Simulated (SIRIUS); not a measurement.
# Ga2AsP (R3m) in SIRIUS: a series of runs, part 2 of 3

SIRIUS 7.12.0. Earlier steps stand in the parts before.

## 3. Equation of state, LDA, 20.60 Å³/atom (volume scaled by 0.96)

sirius.json reads:

```json
{
  "control": {
    "processing_unit": "cpu",
    "std_evp_solver_name": "lapack",
    "gen_evp_solver_name": "lapack",
    "verbosity": 2,
    "print_forces": false,
    "ortho_rf": true,
    "use_second_variation": true,
    "rmt_max": 3.0,
    "num_bands_to_print": 24,
    "save_wf": true
  },
  "parameters": {
    "electronic_structure_method": "full_potential_lapwlo",
    "xc_functionals": ["XC_LDA_X", "XC_LDA_C_PW"],
    "core_relativity": "dirac",
    "valence_relativity": "iora",
    "num_fv_states": 48,
    "smearing": "fermi_dirac",
    "smearing_width": 0.0018374661,
    "pw_cutoff": 20,
    "gk_cutoff": 3.84,
    "lmax_apw": 10,
    "lmax_rho": 8,
    "lmax_pot": 8,
    "num_mag_dims": 0,
    "auto_rmt": 0,
    "ngridk": [8, 8, 8],
    "shiftk": [0, 0, 0],
    "num_dft_iter": 80,
    "energy_tol": 1e-07,
    "density_tol": 1e-05,
    "use_symmetry": true
  },
  "settings": {"tol_ne": 1e-10},
  "iterative_solver": {"type": "exact"},
  "mixer": {"type": "anderson", "beta": 0.5, "max_history": 8},
  "unit_cell": {
    "lattice_vectors": [
      [3.6633298061, 2.1150244495, 11.9629763237],
      [-3.6633298061, 2.1150244495, 11.9629763237],
      [0.0, -4.2300488991, 11.9629763237]
    ],
    "atom_types": ["As", "Ga", "P"],
    "atom_files": {"As": "As.json", "Ga": "Ga.json", "P": "P.json"},
    "atoms": {
      "As": [[0.87506653, 0.87506653, 0.87506653]],
      "Ga": [[0.49750896, 0.49750896, 0.49750896], [0.0024443, 0.0024443, 0.0024443]],
      "P": [[0.37498022, 0.37498022, 0.37498022]]
    }
  }
}
```

As.json reads:

```json
{
  "name": "arsenic",
  "symbol": "As",
  "number": 33,
  "mass": 74.9216,
  "rmin": 1e-06,
  "rmt": 2.19,
  "nrmt": 800,
  "rinf": 15.07,
  "core": "1s2s2p",
[... 19 lines left out ...]
    },
    {
      "l": 0,
      "basis": [{"enu": -0.0214, "dme": 0, "n": 0, "auto": 0}, {"enu": 2.4806, "dme": 0, "n": 0, "auto": 0}]
    },
    {"l": 1, "basis": [{"enu": 0.1, "dme": 0, "n": 0, "auto": 0}, {"enu": 0.1, "dme": 1, "n": 0, "auto": 0}]},
    {
      "l": 1,
      "basis": [{"enu": -4.6009, "dme": 0, "n": 3, "auto": 1}, {"enu": -4.6009, "dme": 1, "n": 3, "auto": 1}]
    },
    {"l": 1, "basis": [{"enu": -4.6009, "dme": 1, "n": 3, "auto": 1}, {"enu": 0.1, "dme": 0, "n": 0, "auto": 0}]},
    {"l": 1, "basis": [{"enu": 0.1, "dme": 0, "n": 0, "auto": 0}, {"enu": 3.9365, "dme": 0, "n": 0, "auto": 0}]},
    {"l": 2, "basis": [{"enu": 0.1, "dme": 0, "n": 0, "auto": 0}, {"enu": 0.1, "dme": 1, "n": 0, "auto": 0}]},
    {
      "l": 2,
      "basis": [{"enu": -1.2085, "dme": 0, "n": 3, "auto": 1}, {"enu": -1.2085, "dme": 1, "n": 3, "auto": 1}]
    },
    {"l": 2, "basis": [{"enu": -1.2085, "dme": 1, "n": 3, "auto": 1}, {"enu": 0.1, "dme": 0, "n": 0, "auto": 0}]},
    {"l": 2, "basis": [{"enu": 0.1, "dme": 0, "n": 0, "auto": 0}, {"enu": 4.4369, "dme": 0, "n": 0, "auto": 0}]},
    {"l": 3, "basis": [{"enu": 0.1, "dme": 0, "n": 0, "auto": 0}, {"enu": 0.1, "dme": 1, "n": 0, "auto": 0}]},
    {"l": 3, "basis": [{"enu": 0.1, "dme": 0, "n": 0, "auto": 0}, {"enu": 3.7279, "dme": 0, "n": 0, "auto": 0}]}
  ],
  "free_atom": [... radial grid and density of the free atom, the start of the SCF ...]
}
```

Ga.json reads:

```json
{
  "name": "gallium",
  "symbol": "Ga",
  "number": 31,
  "mass": 69.723,
  "rmin": 1e-06,
[... 23 lines left out ...]
    },
    {
      "l": 0,
      "basis": [{"enu": 0.0321, "dme": 0, "n": 0, "auto": 0}, {"enu": 3.3681, "dme": 0, "n": 0, "auto": 0}]
    },
    {"l": 1, "basis": [{"enu": 0.1, "dme": 0, "n": 0, "auto": 0}, {"enu": 0.1, "dme": 1, "n": 0, "auto": 0}]},
    {
      "l": 1,
      "basis": [{"enu": -3.4208, "dme": 0, "n": 3, "auto": 1}, {"enu": -3.4208, "dme": 1, "n": 3, "auto": 1}]
    },
    {"l": 1, "basis": [{"enu": -3.4208, "dme": 1, "n": 3, "auto": 1}, {"enu": 0.1, "dme": 0, "n": 0, "auto": 0}]},
    {"l": 1, "basis": [{"enu": 0.1, "dme": 0, "n": 0, "auto": 0}, {"enu": 3.9365, "dme": 0, "n": 0, "auto": 0}]},
    {"l": 2, "basis": [{"enu": 0.1, "dme": 0, "n": 0, "auto": 0}, {"enu": 0.1, "dme": 1, "n": 0, "auto": 0}]},
    {
      "l": 2,
      "basis": [{"enu": -0.5141, "dme": 0, "n": 3, "auto": 1}, {"enu": -0.5141, "dme": 1, "n": 3, "auto": 1}]
    },
    {"l": 2, "basis": [{"enu": -0.5141, "dme": 1, "n": 3, "auto": 1}, {"enu": 0.1, "dme": 0, "n": 0, "auto": 0}]},
    {"l": 2, "basis": [{"enu": 0.1, "dme": 0, "n": 0, "auto": 0}, {"enu": 4.4369, "dme": 0, "n": 0, "auto": 0}]},
    {"l": 3, "basis": [{"enu": 0.1, "dme": 0, "n": 0, "auto": 0}, {"enu": 0.1, "dme": 1, "n": 0, "auto": 0}]},
    {"l": 3, "basis": [{"enu": 0.1, "dme": 0, "n": 0, "auto": 0}, {"enu": 3.7279, "dme": 0, "n": 0, "auto": 0}]}
  ],
  "free_atom": [... radial grid and density of the free atom, the start of the SCF ...]
}
```

P.json reads:

```json
{
  "name": "phosphorus",
  "symbol": "P",
  "number": 15,
  "mass": 30.973762,
  "rmin": 1e-06,
  "rmt": 2.1,
  "nrmt": 800,
  "rinf": 15.16,
  "core": "1s",
  "valence": [
    {"basis": [{"enu": 0.0, "dme": 0, "n": 0, "auto": 0}, {"enu": 0.0, "dme": 1, "n": 0, "auto": 0}]},
    {"l": 0, "n": 1, "basis": [{"enu": -0.0045, "dme": 0, "n": 0, "auto": 0}]},
    {"l": 1, "n": 2, "basis": [{"enu": 0.1, "dme": 0, "n": 0, "auto": 0}]},
    {"l": 2, "n": 3, "basis": [{"enu": 0.1, "dme": 0, "n": 0, "auto": 0}]},
    {"l": 3, "n": 4, "basis": [{"enu": 0.1, "dme": 0, "n": 0, "auto": 0}]}
  ],
  "lo": [
    {
      "l": 0,
      "basis": [{"enu": -0.0045, "dme": 0, "n": 0, "auto": 0}, {"enu": -0.0045, "dme": 1, "n": 0, "auto": 0}]
    },
    {
      "l": 0,
      "basis": [{"enu": -0.0045, "dme": 1, "n": 0, "auto": 0}, {"enu": -0.0045, "dme": 2, "n": 0, "auto": 0}]
    },
    {
      "l": 0,
      "basis": [{"enu": -6.0506, "dme": 0, "n": 2, "auto": 1}, {"enu": -6.0506, "dme": 1, "n": 2, "auto": 1}]
    },
    {
      "l": 0,
      "basis": [{"enu": -0.0045, "dme": 0, "n": 0, "auto": 0}, {"enu": 2.7166, "dme": 0, "n": 0, "auto": 0}]
    },
    {"l": 1, "basis": [{"enu": 0.1, "dme": 0, "n": 0, "auto": 0}, {"enu": 0.1, "dme": 1, "n": 0, "auto": 0}]},
    {
      "l": 1,
      "basis": [{"enu": -4.2688, "dme": 0, "n": 2, "auto": 1}, {"enu": -4.2688, "dme": 1, "n": 2, "auto": 1}]
    },
    {"l": 1, "basis": [{"enu": -4.2688, "dme": 1, "n": 2, "auto": 1}, {"enu": 0.1, "dme": 0, "n": 0, "auto": 0}]},
    {"l": 1, "basis": [{"enu": 0.1, "dme": 0, "n": 0, "auto": 0}, {"enu": 4.2723, "dme": 0, "n": 0, "auto": 0}]},
    {"l": 2, "basis": [{"enu": 0.1, "dme": 0, "n": 0, "auto": 0}, {"enu": 0.1, "dme": 1, "n": 0, "auto": 0}]},
    {"l": 2, "basis": [{"enu": 0.1, "dme": 1, "n": 0, "auto": 0}, {"enu": 0.1, "dme": 2, "n": 0, "auto": 0}]},
    {"l": 2, "basis": [{"enu": 0.1, "dme": 0, "n": 0, "auto": 0}, {"enu": 3.6374, "dme": 0, "n": 0, "auto": 0}]},
    {"l": 3, "basis": [{"enu": 0.1, "dme": 0, "n": 0, "auto": 0}, {"enu": 0.1, "dme": 1, "n": 0, "auto": 0}]}
  ],
  "free_atom": [... radial grid and density of the free atom, the start of the SCF ...]
}
```

sirius_start.json reads:

```json
{
  "control": {
    "processing_unit": "cpu",
    "std_evp_solver_name": "lapack",
    "gen_evp_solver_name": "lapack",
    "verbosity": 1,
    "print_forces": false,
    "ortho_rf": true,
    "use_second_variation": true,
    "rmt_max": 3.0,
    "num_bands_to_print": 24,
    "save_wf": false
  },
  "parameters": {
    "electronic_structure_method": "full_potential_lapwlo",
    "xc_functionals": ["XC_LDA_X", "XC_LDA_C_PW"],
    "core_relativity": "dirac",
    "valence_relativity": "iora",
    "num_fv_states": 48,
    "smearing": "fermi_dirac",
    "smearing_width": 0.0055123983,
    "pw_cutoff": 20,
    "gk_cutoff": 3.07,
    "lmax_apw": 10,
    "lmax_rho": 8,
    "lmax_pot": 8,
    "num_mag_dims": 0,
    "auto_rmt": 0,
    "ngridk": [3, 3, 3],
    "shiftk": [0, 0, 0],
    "num_dft_iter": 30,
    "energy_tol": 0.01,
    "density_tol": 0.05,
    "use_symmetry": true
  },
  "settings": {"tol_ne": 1e-10},
  "iterative_solver": {"type": "exact"},
  "mixer": {"type": "anderson", "beta": 0.5, "max_history": 8},
  "unit_cell": {
    "lattice_vectors": [
      [3.6633298061, 2.1150244495, 11.9629763237],
      [-3.6633298061, 2.1150244495, 11.9629763237],
      [0.0, -4.2300488991, 11.9629763237]
    ],
    "atom_types": ["As", "Ga", "P"],
    "atom_files": {"As": "As.json", "Ga": "Ga.json", "P": "P.json"},
    "atoms": {
      "As": [[0.87506653, 0.87506653, 0.87506653]],
      "Ga": [[0.49750896, 0.49750896, 0.49750896], [0.0024443, 0.0024443, 0.0024443]],
      "P": [[0.37498022, 0.37498022, 0.37498022]]
    }
  }
}
```

Potentials or basis: all-electron FP-LAPW, apw+lo standard.

On the command line:

```bash
> OMP_NUM_THREADS=2 sirius.scf --input=sirius_start.json --output=start.json
> OMP_NUM_THREADS=2 sirius.scf --input=sirius.json --output=output.json --task=1
```

It took 5.7 min on 2 threads of Arm Neoverse V1, shared host; peak memory 1.2 GiB.

The run converged. Its results:

```
Free energy                                       : -176377.7499 eV
Band gap on the k mesh                            : 1.07 eV, direct
All electrons inside the program's atomic spheres : As 31.04; Ga 29.35, 29.32; P 13.10 (radii As 2.19, Ga 2.19, P 2.1 bohr)
```

## 4. Equation of state, LDA, 21.03 Å³/atom (volume scaled by 0.98)

Edit sirius.json of step 3 so:

```diff
@@ -40,5 +40,5 @@
     "lattice_vectors": [
-      [3.6633298061, 2.1150244495, 11.9629763237],
-      [-3.6633298061, 2.1150244495, 11.9629763237],
-      [0.0, -4.2300488991, 11.9629763237]
+      [3.6885949479, 2.1296112861, 12.0454822159],
+      [-3.6885949479, 2.1296112861, 12.0454822159],
+      [0.0, -4.2592225721, 12.0454822159]
     ],
```

As.json reads:

```json
{
  "name": "arsenic",
  "symbol": "As",
  "number": 33,
  "mass": 74.9216,
  "rmin": 1e-06,
  "rmt": 2.19,
  "nrmt": 800,
  "rinf": 15.07,
  "core": "1s2s2p",
[... 15 lines left out ...]
    },
    {
      "l": 0,
      "basis": [{"enu": -6.6608, "dme": 0, "n": 3, "auto": 1}, {"enu": -6.6608, "dme": 1, "n": 3, "auto": 1}]
    },
    {
      "l": 0,
      "basis": [{"enu": -0.0314, "dme": 0, "n": 0, "auto": 0}, {"enu": 2.4706, "dme": 0, "n": 0, "auto": 0}]
    },
    {"l": 1, "basis": [{"enu": 0.09, "dme": 0, "n": 0, "auto": 0}, {"enu": 0.09, "dme": 1, "n": 0, "auto": 0}]},
[... 5 lines left out ...]
      "l": 1,
      "basis": [{"enu": -4.6109, "dme": 1, "n": 3, "auto": 1}, {"enu": 0.09, "dme": 0, "n": 0, "auto": 0}]
    },
    {"l": 1, "basis": [{"enu": 0.09, "dme": 0, "n": 0, "auto": 0}, {"enu": 3.9265, "dme": 0, "n": 0, "auto": 0}]},
    {"l": 2, "basis": [{"enu": 0.09, "dme": 0, "n": 0, "auto": 0}, {"enu": 0.09, "dme": 1, "n": 0, "auto": 0}]},
    {
      "l": 2,
      "basis": [{"enu": -1.2185, "dme": 0, "n": 3, "auto": 1}, {"enu": -1.2185, "dme": 1, "n": 3, "auto": 1}]
    },
    {
      "l": 2,
      "basis": [{"enu": -1.2185, "dme": 1, "n": 3, "auto": 1}, {"enu": 0.09, "dme": 0, "n": 0, "auto": 0}]
    },
    {"l": 2, "basis": [{"enu": 0.09, "dme": 0, "n": 0, "auto": 0}, {"enu": 4.4269, "dme": 0, "n": 0, "auto": 0}]},
    {"l": 3, "basis": [{"enu": 0.09, "dme": 0, "n": 0, "auto": 0}, {"enu": 0.09, "dme": 1, "n": 0, "auto": 0}]},
    {"l": 3, "basis": [{"enu": 0.09, "dme": 0, "n": 0, "auto": 0}, {"enu": 3.7179, "dme": 0, "n": 0, "auto": 0}]}
  ],
  "free_atom": [... radial grid and density of the free atom, the start of the SCF ...]
}
```

Ga.json reads:

```json
{
  "name": "gallium",
  "symbol": "Ga",
  "number": 31,
  "mass": 69.723,
  "rmin": 1e-06,
  "rmt": 2.19,
[... 18 lines left out ...]
    },
    {
      "l": 0,
      "basis": [{"enu": -5.2143, "dme": 1, "n": 3, "auto": 1}, {"enu": 0.0221, "dme": 0, "n": 0, "auto": 0}]
    },
    {
      "l": 0,
      "basis": [{"enu": 0.0221, "dme": 0, "n": 0, "auto": 0}, {"enu": 3.3581, "dme": 0, "n": 0, "auto": 0}]
    },
    {"l": 1, "basis": [{"enu": 0.09, "dme": 0, "n": 0, "auto": 0}, {"enu": 0.09, "dme": 1, "n": 0, "auto": 0}]},
[... 5 lines left out ...]
      "l": 1,
      "basis": [{"enu": -3.4308, "dme": 1, "n": 3, "auto": 1}, {"enu": 0.09, "dme": 0, "n": 0, "auto": 0}]
    },
    {"l": 1, "basis": [{"enu": 0.09, "dme": 0, "n": 0, "auto": 0}, {"enu": 3.9265, "dme": 0, "n": 0, "auto": 0}]},
    {"l": 2, "basis": [{"enu": 0.09, "dme": 0, "n": 0, "auto": 0}, {"enu": 0.09, "dme": 1, "n": 0, "auto": 0}]},
    {
      "l": 2,
      "basis": [{"enu": -0.5241, "dme": 0, "n": 3, "auto": 1}, {"enu": -0.5241, "dme": 1, "n": 3, "auto": 1}]
    },
    {
      "l": 2,
      "basis": [{"enu": -0.5241, "dme": 1, "n": 3, "auto": 1}, {"enu": 0.09, "dme": 0, "n": 0, "auto": 0}]
    },
    {"l": 2, "basis": [{"enu": 0.09, "dme": 0, "n": 0, "auto": 0}, {"enu": 4.4269, "dme": 0, "n": 0, "auto": 0}]},
    {"l": 3, "basis": [{"enu": 0.09, "dme": 0, "n": 0, "auto": 0}, {"enu": 0.09, "dme": 1, "n": 0, "auto": 0}]},
    {"l": 3, "basis": [{"enu": 0.09, "dme": 0, "n": 0, "auto": 0}, {"enu": 3.7179, "dme": 0, "n": 0, "auto": 0}]}
  ],
  "free_atom": [... radial grid and density of the free atom, the start of the SCF ...]
}
```

P.json reads:

```json
{
  "name": "phosphorus",
  "symbol": "P",
  "number": 15,
  "mass": 30.973762,
  "rmin": 1e-06,
  "rmt": 2.1,
  "nrmt": 800,
  "rinf": 15.16,
  "core": "1s",
  "valence": [
    {"basis": [{"enu": -0.01, "dme": 0, "n": 0, "auto": 0}, {"enu": -0.01, "dme": 1, "n": 0, "auto": 0}]},
    {"l": 0, "n": 1, "basis": [{"enu": -0.0145, "dme": 0, "n": 0, "auto": 0}]},
    {"l": 1, "n": 2, "basis": [{"enu": 0.09, "dme": 0, "n": 0, "auto": 0}]},
    {"l": 2, "n": 3, "basis": [{"enu": 0.09, "dme": 0, "n": 0, "auto": 0}]},
    {"l": 3, "n": 4, "basis": [{"enu": 0.09, "dme": 0, "n": 0, "auto": 0}]}
  ],
  "lo": [
    {
      "l": 0,
      "basis": [{"enu": -0.0145, "dme": 0, "n": 0, "auto": 0}, {"enu": -0.0145, "dme": 1, "n": 0, "auto": 0}]
    },
    {
      "l": 0,
      "basis": [{"enu": -0.0145, "dme": 1, "n": 0, "auto": 0}, {"enu": -0.0145, "dme": 2, "n": 0, "auto": 0}]
    },
    {
      "l": 0,
      "basis": [{"enu": -6.0606, "dme": 0, "n": 2, "auto": 1}, {"enu": -6.0606, "dme": 1, "n": 2, "auto": 1}]
    },
    {
      "l": 0,
      "basis": [{"enu": -0.0145, "dme": 0, "n": 0, "auto": 0}, {"enu": 2.7066, "dme": 0, "n": 0, "auto": 0}]
    },
    {"l": 1, "basis": [{"enu": 0.09, "dme": 0, "n": 0, "auto": 0}, {"enu": 0.09, "dme": 1, "n": 0, "auto": 0}]},
    {
      "l": 1,
      "basis": [{"enu": -4.2788, "dme": 0, "n": 2, "auto": 1}, {"enu": -4.2788, "dme": 1, "n": 2, "auto": 1}]
    },
    {
      "l": 1,
      "basis": [{"enu": -4.2788, "dme": 1, "n": 2, "auto": 1}, {"enu": 0.09, "dme": 0, "n": 0, "auto": 0}]
    },
    {"l": 1, "basis": [{"enu": 0.09, "dme": 0, "n": 0, "auto": 0}, {"enu": 4.2623, "dme": 0, "n": 0, "auto": 0}]},
    {"l": 2, "basis": [{"enu": 0.09, "dme": 0, "n": 0, "auto": 0}, {"enu": 0.09, "dme": 1, "n": 0, "auto": 0}]},
    {"l": 2, "basis": [{"enu": 0.09, "dme": 1, "n": 0, "auto": 0}, {"enu": 0.09, "dme": 2, "n": 0, "auto": 0}]},
    {"l": 2, "basis": [{"enu": 0.09, "dme": 0, "n": 0, "auto": 0}, {"enu": 3.6274, "dme": 0, "n": 0, "auto": 0}]},
    {"l": 3, "basis": [{"enu": 0.09, "dme": 0, "n": 0, "auto": 0}, {"enu": 0.09, "dme": 1, "n": 0, "auto": 0}]}
  ],
  "free_atom": [... radial grid and density of the free atom, the start of the SCF ...]
}
```

Edit sirius_start.json of step 3 so:

```diff
@@ -40,5 +40,5 @@
     "lattice_vectors": [
-      [3.6633298061, 2.1150244495, 11.9629763237],
-      [-3.6633298061, 2.1150244495, 11.9629763237],
-      [0.0, -4.2300488991, 11.9629763237]
+      [3.6885949479, 2.1296112861, 12.0454822159],
+      [-3.6885949479, 2.1296112861, 12.0454822159],
+      [0.0, -4.2592225721, 12.0454822159]
     ],
```

On the command line:

```bash
> OMP_NUM_THREADS=2 sirius.scf --input=sirius_start.json --output=start.json
> OMP_NUM_THREADS=2 sirius.scf --input=sirius.json --output=output.json --task=1
```

It took 5.9 min on 2 threads of Arm Neoverse V1, shared host; peak memory 1.2 GiB.

Results (log left out):

* Free energy: -176377.7471 eV
* Band gap on the k mesh: 0.94 eV, direct
* All electrons inside the program's atomic spheres: As 31.03; Ga 29.33, 29.29; P 13.09 (radii As 2.19, Ga 2.19, P 2.1 bohr)

## 5. Equation of state, LDA, 21.46 Å³/atom

Edit sirius.json of step 4 so:

```diff
@@ -40,5 +40,5 @@
     "lattice_vectors": [
-      [3.6885949479, 2.1296112861, 12.0454822159],
-      [-3.6885949479, 2.1296112861, 12.0454822159],
-      [0.0, -4.2592225721, 12.0454822159]
+      [3.7135186427, 2.144000988, 12.1268730782],
+      [-3.7135186427, 2.144000988, 12.1268730782],
+      [0.0, -4.288001976, 12.1268730782]
     ],
```

As.json is that of step 4.

Ga.json is that of step 4.

P.json is that of step 4.

Edit sirius_start.json of step 4 so:

```diff
@@ -40,5 +40,5 @@
     "lattice_vectors": [
-      [3.6885949479, 2.1296112861, 12.0454822159],
-      [-3.6885949479, 2.1296112861, 12.0454822159],
-      [0.0, -4.2592225721, 12.0454822159]
+      [3.7135186427, 2.144000988, 12.1268730782],
+      [-3.7135186427, 2.144000988, 12.1268730782],
+      [0.0, -4.288001976, 12.1268730782]
     ],
```

On the command line:

```bash
> OMP_NUM_THREADS=2 sirius.scf --input=sirius_start.json --output=start.json
> OMP_NUM_THREADS=2 sirius.scf --input=sirius.json --output=output.json --task=1
```

It took 5.5 min on 2 threads of Arm Neoverse V1, shared host; peak memory 1.3 GiB.

It converged, with:

```yaml
Free_energy: -176377.7276 eV
Band_gap_on_the_k_mesh: 0.79 eV, direct
All_electrons_inside_the_program's_atomic_spheres: As 31.01; Ga 29.31, 29.28; P 13.07 (radii As 2.19, Ga 2.19, P 2.1 bohr)
```

[end of part 2 of 3]
